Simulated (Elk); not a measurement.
# SmAs: computed DOS

```cif
data_structure
_symmetry_space_group_name_H-M 'Fm-3m'
_symmetry_Int_Tables_number 225
_cell_length_a 5.9520
_cell_length_b 5.9520
_cell_length_c 5.9520
_cell_angle_alpha 90.000
_cell_angle_beta 90.000
_cell_angle_gamma 90.000
_cell_volume 210.86
loop_
_atom_site_label
_atom_site_type_symbol
_atom_site_symmetry_multiplicity
_atom_site_Wyckoff_symbol
_atom_site_fract_x
_atom_site_fract_y
_atom_site_fract_z
_atom_site_occupancy
Sm1 Sm 4 b 0.50000 0.00000 0.00000 1
As1 As 4 a 0.00000 0.00000 0.00000 1
```

The runs use the primitive cell with vectors (0.000, 2.976, 2.976), (2.976, 0.000, 2.976), (2.976, 2.976, 0.000) Å, to which the k mesh refers.

The cell is the one relaxed in the Materials Project (mp-1738), not relaxed further here; entries there can be hypothetical.

Semilocal functionals without a Hubbard term describe localised f shells poorly; where the shell is localised, the real material differs.

Runs of this kind can end on a higher state of the open shell or of the magnetic order, so this needn't be the ground state of the method.

No spin–orbit coupling, which matters for the heavy atoms here.

Computed with DFT, PBE, all-electron APW+lo, Dirac cores, scalar-relativistic bands (Elk 11.2.3 with local patches).

Numerical set-up: a Γ-centred 10×10×10 k mesh, Fermi–Dirac smearing of 0.0816 eV, R·Kmax = 8 on the mean sphere radius, lmax = 10, spin-polarised from start moments Sm1 up, ending with a cell moment of 5.26 μB; no run of a second program bears this one out, and levels, gaps and moments can depend on Elk's basis and start.

States per eV and cell, averaged over 0.6 eV, from -3.2 to 3.5 eV, with energies (bin centres) from the Fermi level; empty bins are left out. The partial columns, the largest 4 alone, are parts inside the muffin-tin spheres by angular momentum, or the part between the spheres (interstitial), summed over atoms of an element and both spins.

```tsv
E (eV)	spin-up	spin-down	Sm f	interstitial	As p	Sm d
-3.0	0.20	0.12	0.00	0.17	0.10	0.02
-2.4	0.74	0.62	0.02	0.69	0.44	0.09
-1.9	0.62	0.70	0.04	0.65	0.45	0.08
-1.3	2.16	1.15	0.34	1.32	1.16	0.36
-0.7	3.75	1.85	2.77	1.23	1.17	0.33
-0.1	8.20	0.67	7.64	0.59	0.42	0.16
0.5	1.47	0.07	1.05	0.21	0.18	0.08
1.0	0.19	0.04	0.06	0.08	0.05	0.03
1.6	0.18	0.19	0.04	0.17	0.04	0.10
2.2	0.35	0.48	0.14	0.36	0.06	0.23
2.8	0.51	1.13	0.64	0.53	0.08	0.34
3.3	0.72	7.77	7.09	0.73	0.07	0.49
```

**Question.** Which of the resolved shells contributes most within 0.3 eV of the Fermi level?

**Answer.** Sm f, with 85 % of all states there; As p follows with 5 %.

**Question.** Where is the centre of the filled Sm f states between -15 eV and the top of the filled states?

**Answer.** -0.40 eV from the Fermi level.

The Elk run behind this (2 atoms in its input) took 3.4 min on one thread (processor not recorded).
